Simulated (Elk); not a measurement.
Runs of Elk 11.2.3 (patched build) on CaS (Oldhamite). Symmetry: Fm-3m, No. 225, cubic system. The conventional cell has a = 5.686 Å, b = 5.686 Å, c = 5.686 Å, α = 90.00°, β = 90.00°, γ = 90.00°. Ca (site symmetry m-3m) has 6 S at 2.84 Å as nearest neighbours. S (site symmetry m-3m) has 6 Ca at 2.84 Å as nearest neighbours. 

| task | level | potentials or basis | tasks | gmaxvr | lmaxapw | nxlo | lorbcnd | rgkmax | gap on the mesh (eV) |
| --- | --- | --- | --- | --- | --- | --- | --- | --- | --- |
| single point | PBEsol | APW+lo converged | [0, 33, 43, 53] | 20 | 10 | 2 | yes | 10 | 2.23 |
| band structure | PBEsol | APW+lo | [0, 21] | 14 | 9 | - | - | 8 | 2.23 |
| band structure | TB-mBJ | APW+lo | [0, 21] | 14 | 9 | - | - | 8 | (a) |
| band structure | LDA | APW+lo | [0, 21] | 14 | 9 | - | - | 8 | 2.14 |

Alike in all rows: no spin polarisation; cell as given; k mesh 8 × 8 × 8; smearing fermi-dirac 0.05 eV.

Estimate the missing entries.

(a) 3.32.

Caveats: this is a model potential without an energy functional, so only levels have meaning (some runs).

A k mesh can miss the band edges.

Wall-clock times with 2 atoms in the input: LDA band structure, 6.2 s; PBEsol band structure, 6.9 s; TB-mBJ band structure, 28 s; PBEsol single point, 40 s. They ran on 4 threads of Arm Neoverse V1. Launch command: `OMP_NUM_THREADS=4 elk`. The times give a sense of scale, and aren't a controlled comparison. The hosts were shared, so the times are rough.
